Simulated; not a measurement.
Calculated with an electronic-structure code: CrF$_{3}$, single run

input.yaml:

```yaml
crystal:
  lattice:
    - [2.50888376, 1.44850388, 4.43252735]
    - [-2.50888376, 1.44850388, 4.43252735]
    - [0.0, -2.89700777, 4.43252735]
  atoms:
    - { symbol: Cr, position: [0.0, 0.0, 0.0], spin: 2.4 }
    - { symbol: Cr, position: [0.5, 0.5, 0.5], spin: -2.4 }
    - { symbol: F, position: [0.8653, 0.6347, 0.25] }
    - { symbol: F, position: [0.25, 0.8653, 0.6347] }
    - { symbol: F, position: [0.6347, 0.25, 0.8653] }
    - { symbol: F, position: [0.1347, 0.3653, 0.75] }
    - { symbol: F, position: [0.75, 0.1347, 0.3653] }
    - { symbol: F, position: [0.3653, 0.75, 0.1347] }
kpoints:
  mp_grid: { grid: [4, 4, 4], shift: [0, 0, 0] }
magnetization:
  spin_polarized: true
scf:
  occupations: { method: cold, width: 0.0593 }
  max_iter: 100
hamiltonian:
  pseudopotentials: { kind: paw }
  xc: pbe
  hubbard:
    projectors: all-electron-ortho-atomic
    sites: [{ species: Cr, l: d, u_eff: 2.3 }]
basis:
  ecutwfc: 420
output:
  forces: true
  stress: true
  eigenvalues: true
accuracy: 2.5
```

The command:

```bash
dft run input.yaml --threads 1 --pin off --max-ram 2560MiB --backend cpu --events-out ev --progress --plain --runs-dir out
```

Origin of the cell: a database entry, scaled a little.

Output:

```
Error: YAML parse error: error: line 34 column 1: unknown variant `2.5`, expected one of low, medium, high
  --> <input>:34:1
   |
32 |   stress: true
33 |   eigenvalues: true
34 | accuracy: 2.5
   | ^ unknown variant `2.5`, expected one of low, medium, high
```

Problem. Why did it fail?

Solution. It holds a value of the wrong type: `accuracy` typed as 2.5. The program refused the input.

Run time: the run behind this (8 atoms in its input) lasted 0.02 s of wall time on one thread of Intel Xeon 6975P-C (Granite Rapids). The host was shared, so the time is rough. The program was a development build.
